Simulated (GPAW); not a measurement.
Runs of GPAW 26.7.0 on CrN. The structure is cubic, space group F-43m (No. 216). Conventional cell: a = 4.400 Å, b = 4.400 Å, c = 4.400 Å, α = 90.00°, β = 90.00°, γ = 90.00°. Around Cr (site symmetry -43m) lie 4 N at 1.91 Å. N (site symmetry -43m) has 4 Cr at 1.91 Å as nearest neighbours. The cell comes from a database or a generator and needn't be the stable form of this composition.

```csv
task,level,potentials or basis,cell,smearing,optimizer,fmax,max steps,target pressure,convergence,gap on the mesh (eV),pressure (GPa),moment (μB)
single point,LDA,"the program's PAW data sets (release 1.2.1) made for this functional, pw",as given,gaussian 0.1 eV,-,-,-,-,-,none,-16.5,1.70
relaxation of cell and atoms,PBEsol,"PAW data sets generated in the run's folder for this functional, pw",relaxed to 2 GPa,fermi-dirac 0.05 eV,BFGS,0.02 eV/Å,60,2 GPa,density=1e-05 forces=0.0001,none,2.0,1.79
relaxation of cell and atoms,PBEsol,"PAW data sets generated in the run's folder for this functional, pw",relaxed to 5 GPa,fermi-dirac 0.05 eV,BFGS,0.02 eV/Å,60,5 GPa,density=1e-05 forces=0.0001,none,4.8,1.72
relaxation of cell and atoms,PBEsol,"PAW data sets generated in the run's folder for this functional, pw",relaxed to 30 GPa,fermi-dirac 0.05 eV,BFGS,0.02 eV/Å,60,30 GPa,density=1e-05 forces=0.0001,none,29.7,(b)
relaxation of cell and atoms,PBEsol,"PAW data sets generated in the run's folder for this functional, pw",relaxed to 20 GPa,fermi-dirac 0.05 eV,BFGS,0.02 eV/Å,60,20 GPa,density=1e-05 forces=0.0001,none,19.8,(a)
```

Alike in all rows: spin collinear, ferromagnetic start; k mesh 10 × 10 × 10; cutoff (eV) 800.

**Question.** Fill in the values left out.

**Answer.** (a) 1.36; (b) 1.10.

Caveats: a cell with one magnetic atom can't hold antiferromagnetic order, which such compounds often take; each step starts from the last one's moments, so a moment once lost doesn't come back (some runs); the real-space grid changes only in steps as the cell moves (some runs); so large a pressure means that the cell lies far from this level's equilibrium, or that cutoff or potentials fall short (some runs).

A gap of «none» marks a metal or a gap under the smearing width.

Runs at the PBE level aren't shown here.

Wall-clock times with 2 atoms in the input: LDA single point, 38 s; PBEsol cell relaxation (4 runs), 91 s to 1.7 min each. They ran on one thread of Arm Neoverse V2. The times give a sense of scale, and aren't a controlled comparison. The hosts were shared with other jobs.
